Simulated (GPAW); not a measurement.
# HoN (Fm-3m) in GPAW: convergence with convergence criteria

Aim: find how far convergence criteria must go before the results for HoN settle, at LDA. This setting moves, with any that are tied to it; all else stays.

Everything below comes from runs of GPAW 26.7.0. Logs are shortened: lines on timing, memory, paths and dates and some standing lists are left out, and cuts for length are marked. The log counts tension as positive stress, the text compression.

## 1. The crystal as given

The structure is cubic, space group Fm-3m (No. 225). The conventional cell has a = 4.870 Å, b = 4.870 Å, c = 4.870 Å, α = 90.00°, β = 90.00°, γ = 90.00°. Ho (site symmetry m-3m) is surrounded by 6 N at 2.44 Å. Around N (site symmetry m-3m) lie 6 Ho at 2.44 Å.

## 2. With convergence criteria density=0.001 energy=0.01 eigenstates=0.0001

File run.py:

```python
from ase.dft.bandgap import bandgap
from ase.io import read, write
from ase.units import GPa
from gpaw import GPAW, PW

atoms = read('POSCAR')
atoms.set_initial_magnetic_moments([4.0, 0.0])

calc = GPAW(mode=PW(800),
            xc='LDA',
            kpts={'size': (7, 7, 7), 'gamma': True},
            occupations={'name': 'fermi-dirac', 'width': 0.05},
            nbands=27,
            convergence={'density': 0.001, 'energy': 0.01, 'eigenstates': 0.0001},
            maxiter=100,
            txt='gpaw.txt')
atoms.calc = calc
energy = atoms.get_potential_energy()
forces = atoms.get_forces()
stress = atoms.get_stress()
calc.write('gs.gpw')
write('result.traj', atoms)
print(f'Energy: {energy:.6f} eV')
print('Forces (eV/A):')
print(forces.round(4))
print('Stress (GPa):', (stress / GPa).round(3))
print('Moments:', calc.get_magnetic_moments().round(3))
print('Fermi level:', round(calc.get_fermi_level(), 4), 'eV')
print(f'Gap: {bandgap(calc)[0]:.4f} eV, direct: {bandgap(calc, direct=True)[0]:.4f} eV')
```

File POSCAR:

```
HoN
1.0
    0.0000000000      2.4350000000      2.4350000000
    2.4350000000      0.0000000000      2.4350000000
    2.4350000000      2.4350000000      0.0000000000
Ho N
1 1
Direct
    0.0000000000      0.0000000000      0.0000000000
    0.5000000000      0.5000000000      0.5000000000
```

Potentials or basis: the program's PAW data sets (release 1.2.1) made for this functional, pw.

Launch:

```
$ OMP_NUM_THREADS=1 python run.py
```

gpaw.txt:

```text
__  _  _
 | _ |_)|_||  |
 |__||  | ||/\| - 26.7.0

Input parameters:
  mode=PW(ecut=800.0),
  convergence={'density': 0.001, 'energy': 0.01, 'eigenstates': 0.0001},
  kpts=MonkhorstPack(size=(7, 7, 7), gamma=True),
  maxiter=100,
  nbands=27,
  occupations=Occupations(name='fermi-dirac', width=0.05),
  xc=XC(name='LDA')

Diagonalizing LCAO Hamiltonian
Converting LCAO to pw mode

               N

       Ho

Atoms  # Å, Bohr magnetons
|   | symbol |        x |        y |        z |    initial magnetic moments |
|---|--------|----------|----------|----------|-----------------------------|
| 0 |     Ho | 0.000000 | 0.000000 | 0.000000 | ( 0.0000,  0.0000,  4.0000) |
| 1 |      N | 2.435000 | 2.435000 | 2.435000 | ( 0.0000,  0.0000,  0.0000) |

Unit cell  # Å
| periodic |        x |        y |        z |  lengths |    angles |
|----------|----------|----------|----------|----------|-----------|
|      yes | 0.000000 | 2.435000 | 2.435000 | 3.443610 | 60.000000 |
|      yes | 2.435000 | 0.000000 | 2.435000 | 3.443610 | 60.000000 |
|      yes | 2.435000 | 2.435000 | 0.000000 | 3.443610 | 60.000000 |

Number of symmetries: 48
Symmetry operations  # r_c * U_cc + t_c -> r_c
|    | kind |            matrix            |
|----|------|------------------------------|
|  0 |  σ   |  1, 0, 0,  1, 0,-1,  1,-1, 0 |
|  1 |  C2  |  1, 0, 0,  1,-1, 0,  1, 0,-1 |
|  2 |  E   |  1, 0, 0,  0, 1, 0,  0, 0, 1 |
|  3 |  σ   |  1, 0, 0,  0, 0, 1,  0, 1, 0 |
|  4 |  C4  |  1, 0,-1,  1, 0, 0,  1,-1, 0 |
|  5 |  S6  |  1, 0,-1,  1,-1, 0,  1, 0, 0 |
|  6 |  σ   |  1, 0,-1,  0, 1,-1,  0, 0,-1 |
|  7 |  C3  |  1, 0,-1,  0, 0,-1,  0, 1,-1 |
|  8 |  S6  |  1,-1, 0,  1, 0, 0,  1, 0,-1 |
|  9 |  C4  |  1,-1, 0,  1, 0,-1,  1, 0, 0 |
| 10 |  C3  |  1,-1, 0,  0,-1, 1,  0,-1, 0 |
| 11 |  σ   |  1,-1, 0,  0,-1, 0,  0,-1, 1 |
| 12 |  σ   |  0, 1, 0,  1, 0, 0,  0, 0, 1 |
| 13 |  C4  |  0, 1, 0,  0, 1,-1, -1, 1, 0 |
| 14 |  C3  |  0, 1, 0,  0, 0, 1,  1, 0, 0 |
| 15 |  S6  |  0, 1, 0, -1, 1, 0,  0, 1,-1 |
| 16 |  C2  |  0, 1,-1,  1, 0,-1,  0, 0,-1 |
| 17 |  σ   |  0, 1,-1,  0, 1, 0, -1, 1, 0 |
| 18 |  S4  |  0, 1,-1,  0, 0,-1,  1, 0,-1 |
| 19 |  C4  |  0, 1,-1, -1, 1, 0,  0, 1, 0 |
| 20 |  C3  |  0, 0, 1,  1, 0, 0,  0, 1, 0 |
| 21 |  σ   |  0, 0, 1,  0, 1, 0,  1, 0, 0 |
| 22 |  S6  |  0, 0, 1,  0,-1, 1, -1, 0, 1 |
| 23 |  C4  |  0, 0, 1, -1, 0, 1,  0,-1, 1 |
| 24 |  S4  |  0, 0,-1,  1, 0,-1,  0, 1,-1 |
| 25 |  C3  |  0, 0,-1,  0, 1,-1,  1, 0,-1 |
| 26 |  C2  |  0, 0,-1,  0,-1, 0, -1, 0, 0 |
| 27 |  S6  |  0, 0,-1, -1, 0, 0,  0,-1, 0 |
| 28 |  S4  |  0,-1, 1,  1,-1, 0,  0,-1, 0 |
| 29 |  C4  |  0,-1, 1,  0, 0, 1, -1, 0, 1 |
| 30 |  C2  |  0,-1, 1,  0,-1, 0,  1,-1, 0 |
| 31 |  σ   |  0,-1, 1, -1, 0, 1,  0, 0, 1 |
| 32 |  C3  |  0,-1, 0,  1,-1, 0,  0,-1, 1 |
| 33 |  S6  |  0,-1, 0,  0, 0,-1, -1, 0, 0 |
| 34 |  S4  |  0,-1, 0,  0,-1, 1,  1,-1, 0 |
| 35 |  C2  |  0,-1, 0, -1, 0, 0,  0, 0,-1 |
| 36 |  C2  | -1, 1, 0,  0, 1, 0,  0, 1,-1 |
| 37 |  S6  | -1, 1, 0,  0, 1,-1,  0, 1, 0 |
| 38 |  S4  | -1, 1, 0, -1, 0, 1, -1, 0, 0 |
| 39 |  C3  | -1, 1, 0, -1, 0, 0, -1, 0, 1 |
| 40 |  S6  | -1, 0, 1,  0, 0, 1,  0,-1, 1 |
| 41 |  C2  | -1, 0, 1,  0,-1, 1,  0, 0, 1 |
| 42 |  C3  | -1, 0, 1, -1, 1, 0, -1, 0, 0 |
| 43 |  S4  | -1, 0, 1, -1, 0, 0, -1, 1, 0 |
| 44 |  C2  | -1, 0, 0,  0, 0,-1,  0,-1, 0 |
| 45 |  i   | -1, 0, 0,  0,-1, 0,  0, 0,-1 |
| 46 |  σ   | -1, 0, 0, -1, 1, 0, -1, 0, 1 |
| 47 |  C2  | -1, 0, 0, -1, 0, 1, -1, 1, 0 |

BZ-sampling:
  Number of BZ points: 343
  Number of IBZ points: 20

  Monkhorst-Pack size: [7, 7, 7]
  Monkhorst-Pack shift: [0, 0, 0]

K-points  # in reciprocal-cell coordinates
|     |                                coordinates |     weight |
|-----|--------------------------------------------|------------|
|   0 | (  0.00000000,   0.00000000,   0.00000000) | 0.00291545 |
|   1 | (  0.14285714,   0.14285714,   0.00000000) | 0.01749271 |
|   2 | (  0.14285714,   0.14285714,   0.14285714) | 0.02332362 |
|   3 | (  0.28571429,   0.14285714,   0.14285714) | 0.03498542 |
|   4 | (  0.28571429,   0.28571429,   0.00000000) | 0.01749271 |
|   5 | (  0.28571429,   0.28571429,   0.14285714) | 0.06997085 |
|   6 | (  0.28571429,   0.28571429,   0.28571429) | 0.02332362 |
|   7 | (  0.42857143,  -0.28571429,  -0.28571429) | 0.03498542 |
|   8 | (  0.42857143,   0.28571429,  -0.42857143) | 0.13994169 |
|   9 | (  0.42857143,   0.28571429,  -0.28571429) | 0.06997085 |
| ... |                                            |            |
|  19 | (  0.42857143,   0.42857143,   0.42857143) | 0.02332362 |

Plane wave coefficients: 1498
Cutoff: 800.0 eV

Spin-components: 2 (collinear spins)
Bands:           27
Projectors:      13
Spin-degeneracy: 1
Datatype:        complex128

Parallelization:
  kpt:    1
  domain: 1
  band:   1

Density:
  Valence electrons: 26.0
  Components: 2
  Grid points: [24 24 24]
  Charge: 0.0  # |e|

Potential:
  Grid points: [24 24 24]

species:
  Ho:
    name:    Holmium
    Z:       67.0
    valence: 21
    core:    46
    charge:  0.0  # [|e|]
    compensation charges:
      type: gauss
      rc: 0.35  # [Å]
      lmax: 2
    cutoffs:
      filter: 1.17  # [Å]
      core: 1.75  # [Å]
    projectors
    | kind |    occ | energy [eV] | rcut [Å] |
    |------|--------|-------------|----------|
    |   5s |  2.000 |     -50.534 |    1.164 |
    |   6s |  2.000 |      -3.941 |    1.164 |
    |   5p |  6.000 |     -26.005 |    1.164 |
    |   6p |  0.000 |      -1.196 |    1.164 |
    |   5d |  0.000 |      -1.207 |    1.164 |
    |   4f | 11.000 |      -3.355 |    1.164 |
    |    d |        |      26.005 |    1.164 |
    |    f |        |      23.857 |    1.164 |

    Using partial waves for Ho as LCAO basis

  N:
    name:    Nitrogen
    Z:       7.0
    valence: 5
    core:    2
    charge:  0.0  # [|e|]
    compensation charges:
      type: gauss
      rc: 0.18  # [Å]
      lmax: 2
    cutoffs:
      filter: 1.11  # [Å]
      core: 0.96  # [Å]
    projectors
    | kind |    occ | energy [eV] | rcut [Å] |
    |------|--------|-------------|----------|
    |   2s |  2.000 |     -18.420 |    0.603 |
    |   2p |  3.000 |      -7.237 |    0.529 |
    |    s |        |       8.791 |    0.603 |
    |    p |        |      19.974 |    0.529 |
    |    d |        |       0.000 |    0.577 |

    Using partial waves for N as LCAO basis

Reference energy: -344558.010117  # eV

eigensolver:
  PPCG
  Converge bands: occupied
  niter=2

density mixing:
  MSR1-Mixer
  Pratt-step length: 0.05
  Maximum mixing coefficient: 0.75
  Old densities: 10
  SVD Regularization: 0.005
  Good broyden scale: 1.0
  Trust region scale: 1.0
  Backstep threshold: 4.0
  History deletion threshold: 6.0
  Fourier metric: weight=20.0, sigma=0.015

occupation numbers:
  Fermi-Dirac:
    width: 0.0500  # eV

poisson solver:
  ecut: 6400.0  # eV

xc functional:
  name: None

convergence criteria:
- Maximum integral of absolute [dens]ity change: 0.001 electrons / valence electron
- Maximum [total energy] change in last 3 cyles: 0.01 eV / valence electron
- Maximum integral of absolute [eigenst]ate change: 0.0001 eV^2 / valence electron
maximum number of iterations: 100

SCF iterations
|iter     | |      energy | eigst |  dens |  magmom |
|---------|-|-------------|-------|-------|---------|
|iter:   1| |  -17.988542 | -0.32 |       |  +3.8411|
|iter:   2| |  -17.508426 | -2.38 | -0.98 |  +3.8300|
|iter:   3| |  -16.978090 | -2.62 | -0.99 |  +3.8605|
|iter:   4| |  -16.631177 | -2.14 | -1.14 |  +3.8908|
|iter:   5| |  -16.622096 | -3.12 | -1.35 |  +3.9176|
|iter:   6| |  -16.626224c| -3.05 | -1.50 |  +3.9515|
|iter:   7| |  -16.631289c| -3.86 | -1.78 |  +3.9740|
|iter:   8| |  -16.631105c| -4.97c| -2.39 |  +3.9758|
|iter:   9| |  -16.631415c| -5.15c| -2.69 |  +3.9840|
|iter:  10| |  -16.631386c| -4.65c| -3.02c|  +3.9853|

Converged in 10 steps
Energy contributions relative to reference atoms: (reference = -344558.010117)

Energy contributions:
  Kinetic:         -80.231829
  Coulomb:          70.605347
  Zero:              1.627934
  External:          0.000000
  Xc:               -8.558467
  Entropy:          -0.148744
  Spinorbit:         0.000000
  ----------------------------
  Free energy:     -16.705758
  Extrapolated:    -16.631386

dipole moment: (-25.011012, -25.011012, -25.011012)  # |e|*Ang

Total magnetic moment: (0.000000, 0.000000, 3.985308)

Local magnetic moments
|        x |        y |        z |
|----------|----------|----------|
| 0.000000 | 0.000000 | 3.798992 |  # Ho   0
| 0.000000 | 0.000000 | 0.058000 |  # N    1

Fermi level: 9.887
Eigenvalues  # (at kpt = [0.000, 0.000, 0.000])
| band index |      eig [eV] | occ [0-1] |      eig [eV] | occ [0-1] |
|------------|---------------|-----------|---------------|-----------|
|          0 |       -37.438 |     1.000 |       -35.872 |     1.000 |
|        ... |               |           |               |           |
|          3 |       -11.829 |     1.000 |       -10.673 |     1.000 |
|          4 |        -3.391 |     1.000 |        -3.158 |     1.000 |
|          5 |         6.600 |     1.000 |         8.662 |     1.000 |
|          6 |         6.600 |     1.000 |         8.662 |     1.000 |
|          7 |         6.600 |     1.000 |         8.662 |     1.000 |
|          8 |         7.024 |     1.000 |         9.688 |     0.982 |
|          9 |         7.119 |     1.000 |         9.989 |     0.114 |
|         10 |         7.119 |     1.000 |         9.989 |     0.114 |
|         11 |         7.119 |     1.000 |         9.989 |     0.114 |
|         12 |        10.020 |     0.065 |        11.143 |     0.000 |
|         13 |        10.020 |     0.065 |        11.143 |     0.000 |
|         14 |        10.020 |     0.065 |        11.143 |     0.000 |
|         15 |        13.099 |     0.000 |        13.423 |     0.000 |
|         16 |        13.099 |     0.000 |        13.423 |     0.000 |
|         17 |        13.099 |     0.000 |        13.423 |     0.000 |
|        ... |               |           |               |           |
|         26 |        35.136 |     0.000 |        35.532 |     0.000 |

No gap
No difference between direct/indirect transitions

Forces  # eV/Ang
|        x |        y |        z |
|----------|----------|----------|
| -0.00000 |  0.00000 |  0.00000 |  # Ho   0
|  0.00000 | -0.00000 | -0.00000 |  # N    1

Stress tensor  # eV/Ang^3
|        x |         y |         z |
|----------|-----------|-----------|
| 0.068768 |  0.000000 |  0.000000 |
| 0.000000 |  0.068768 | -0.000000 |
| 0.000000 | -0.000000 |  0.068768 |

# Writing to gs.gpw (mode='')
```

Run time: 66 s. Hardware: 1 thread of Arm Neoverse N1, shared host; peak memory 0.21 GiB.

Results:

```yaml
Free_energy: -16.7058 eV
Pressure: -11.0 GPa
Band_gap_on_the_k_mesh: none (metal or under the smearing width)
Net_moment: 3.99 μB per cell
Site_moments: Ho +3.80; N +0.06 μB
```

## 3. With convergence criteria default

run.py: that of step 2 with these lines changed.

```diff
@@ -13,3 +13,2 @@
             nbands=27,
-            convergence={'density': 0.001, 'energy': 0.01, 'eigenstates': 0.0001},
             maxiter=100,
```

POSCAR is that of step 2.

Potentials or basis: the program's PAW data sets (release 1.2.1) made for this functional, pw.

Launch:

```
$ OMP_NUM_THREADS=1 python run.py
```

Run time: 86 s. Hardware: 1 thread of Arm Neoverse N1, shared host; peak memory 0.21 GiB.

Results (log left out):

| Item | Value |
| --- | --- |
| Free energy | -16.7058 eV |
| Pressure | -10.9 GPa |
| Band gap on the k mesh | none (metal or under the smearing width) |
| Net moment | 3.98 μB per cell |
| Site moments | Ho +3.80; N +0.06 μB |

## 4. With convergence criteria density=1e-05 energy=1e-05

run.py: that of step 3 with these lines changed.

```diff
@@ -13,2 +13,3 @@
             nbands=27,
+            convergence={'density': 1e-05, 'energy': 1e-05},
             maxiter=100,
```

POSCAR is that of step 3.

Launch:

```
$ OMP_NUM_THREADS=1 python run.py
```

Wall time 91 s (1 thread of Arm Neoverse N1, shared host); peak memory 0.21 GiB.

It converged, with:

* Free energy: -16.7058 eV
* Pressure: -10.9 GPa
* Band gap on the k mesh: none (metal or under the smearing width)
* Net moment: 3.98 μB per cell
* Site moments: Ho +3.80; N +0.06 μB

## 5. With convergence criteria density=1e-05 forces=0.0001

run.py: that of step 4 with these lines changed.

```diff
@@ -13,3 +13,3 @@
             nbands=27,
-            convergence={'density': 1e-05, 'energy': 1e-05},
+            convergence={'density': 1e-05, 'forces': 0.0001},
             maxiter=100,
```

POSCAR is that of step 4.

Launch:

```
$ OMP_NUM_THREADS=1 python run.py
```

Run time: 94 s. Hardware: 1 thread of Arm Neoverse N1, shared host; peak memory 0.21 GiB.

Results (log left out):

| Property | Result |
| --- | --- |
| Free energy | -16.7058 eV |
| Pressure | -10.9 GPa |
| Band gap on the k mesh | none (metal or under the smearing width) |
| Net moment | 3.98 μB per cell |
| Site moments | Ho +3.80; N +0.06 μB |

## 6. With convergence criteria density=1e-06 energy=1e-06 eigenstates=1e-10

run.py: that of step 5 with these lines changed.

```diff
@@ -13,3 +13,3 @@
             nbands=27,
-            convergence={'density': 1e-05, 'forces': 0.0001},
+            convergence={'density': 1e-06, 'energy': 1e-06, 'eigenstates': 1e-10},
             maxiter=100,
```

POSCAR is that of step 5.

Potentials or basis: the program's PAW data sets (release 1.2.1) made for this functional, pw.

Launch:

```
$ OMP_NUM_THREADS=1 python run.py
```

It took 1.8 min on 1 thread of Arm Neoverse N1, shared host; peak memory 0.21 GiB.

The run converged. Its results:

```yaml
Free_energy: -16.7058 eV
Pressure: -10.9 GPa
Band_gap_on_the_k_mesh: none (metal or under the smearing width)
Net_moment: 3.98 μB per cell
Site_moments: Ho +3.80; N +0.06 μB
```

## 7. Summary

| convergence criteria | energy less the tightest run, at zero smearing (meV/atom) | pressure (GPa) | SCF cycles | CPU time (s) | peak memory (GiB) |
| --- | --- | --- | --- | --- | --- |
| density=0.001 energy=0.01 eigenstates=0.0001 | 0.02 | -11.02 | 10 | 66 | 0.21 |
| default | -0.01 | -10.90 | 13 | 86 | 0.21 |
| density=1e-05 energy=1e-05 | 0.00 | -10.89 | 15 | 91 | 0.21 |
| density=1e-05 forces=0.0001 | 0.00 | -10.89 | 16 | 94 | 0.21 |
| density=1e-06 energy=1e-06 eigenstates=1e-10 | 0.00 | -10.89 | 17 | 110 | 0.21 |

Against the tightest run, the energy stays within 1 meV/atom from density=0.001 energy=0.01 eigenstates=0.0001 on; the pressure stays within 0.1 GPa from default on. The tightest run that finished is the yardstick and may itself not be fully converged.

Caveats: one-centre terms of the f shell are cut off; the magnetic or orbital state may not be the lowest; spin-orbit coupling is left out, which moves the levels of the heavy elements; without U or exact exchange the f levels are misplaced, which can close gaps and shift moments and volumes.
